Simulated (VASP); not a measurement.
# BeSe: single point with PBE

BeSe:

```
Be Se
1.0
     0.00000    2.46005    2.46005
     2.46005    0.00000    2.46005
     2.46005    2.46005    0.00000
Be Se
1 1
Direct
  0.00000 0.00000 0.00000
  0.50000 0.50000 0.50000
```

The cell comes from a database or a generator and needn't be the stable form of this composition.

The cell isn't the ideal one: Ca -> Be on all its sites, cell and atoms relaxed.

* Program: VASP 6.6.1
* Task: single point
* Functional: PBE
* Potentials or basis: VASP PAW PBE potentials, release 64 (Be, Se)
* Cutoff: 520 eV
* k mesh: 16 × 16 × 16
* Occupations: gaussian, width 0.1 eV
* Spin: no spin polarisation

```
Pressure               : 0.1 GPa
Band gap on the k mesh : none (metal or under the smearing width)
```

Levels at points of the mesh, in eV from the Fermi level:
```tsv
k point	band 1	band 2	band 3	band 4	band 5	band 6	band 7	band 8	band 9
(0.00, 0.00, 0.00)	-15.11	-0.45	-0.45	-0.45	3.32	7.90	7.90	7.90	8.33
(0.50, 0.00, 0.00)	-13.20	-7.19	-0.58	-0.58	3.18	3.22	3.22	7.99	14.48
(0.50, 0.50, 0.00)	-12.38	-6.61	-3.27	-3.27	-0.07	3.95	10.29	10.29	12.52
```

It took 45 s on 1 thread of Intel(R) Xeon(R) Platinum 8259CL CPU @ 2.50GHz (Skylake/Cascade Lake), on a shared host, peak memory 0.19 GiB.
